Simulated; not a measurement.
**SnS: changes ranked by their effect on the pressure**

```xyz
2
Lattice="0.0000 2.9000 2.9000 2.9000 0.0000 2.9000 2.9000 2.9000 0.0000" Properties=species:S:1:pos:R:3 pbc="T T T"
Sn    2.9000    2.9000    2.9000
S     0.0000    0.0000    0.0000
```

Atom numbers follow the list: Sn1, S2.

Conventional cell: a = 5.800 Å, b = 5.800 Å, c = 5.800 Å, α = 90.00°, β = 90.00°, γ = 90.00°. Sn (atom 1) has 6 S at 2.90 Å as nearest neighbours. S (atom 2) is surrounded by 6 Sn at 2.90 Å.

The cell is COD entry 1537798, as deposited and not checked against the literature; nothing was relaxed.

All numbers below come from DFT, PBE, all-electron LAPW, scalar-relativistic.

The runs use a Γ-centred 9×9×9 k mesh, Fermi–Dirac smearing of 0.03 eV, basis error target 0.5 meV/atom, no spin polarisation.

Spin–orbit coupling is off unless a change turns it on.

In this reference run the pressure is 1.4 GPa (positive in compression). Each change below is made alone, on the same k mesh, with fractional coordinates held unless an atom is moved; x, y and z are the Cartesian axes.

**Question.** Order the changes by the shift of the pressure, most negative first.
A. z strained by -3 % at fixed volume
B. volume scaled by 1.01
C. equal xy, yz and zx engineering shear strains of +3 %
D. volume scaled by 1.02
E. atom 1 (Sn) moved by (0.1414, 0.1414, 0.0000) Å
F. volume scaled by 0.98

**Answer.** D (-1.1 GPa), B (-0.6 GPa), C (0.0 GPa), A (+0.3 GPa), E (+0.7 GPa), F (+1.3 GPa).

Run times: 7 timed runs behind this (inputs of 2 atoms) took 4.6 to 42 s of wall time each (median 8.6 s), on one thread of Arm Neoverse V1 or Intel Xeon Platinum 8488C (Sapphire Rapids), where recorded. Launch command of the longest: `dft run input.yaml --threads 1 --pin off --max-ram 2048MiB --backend cpu --events-out ev --progress --plain --runs-dir out`. Some hosts were shared with other jobs. The program was a development build.
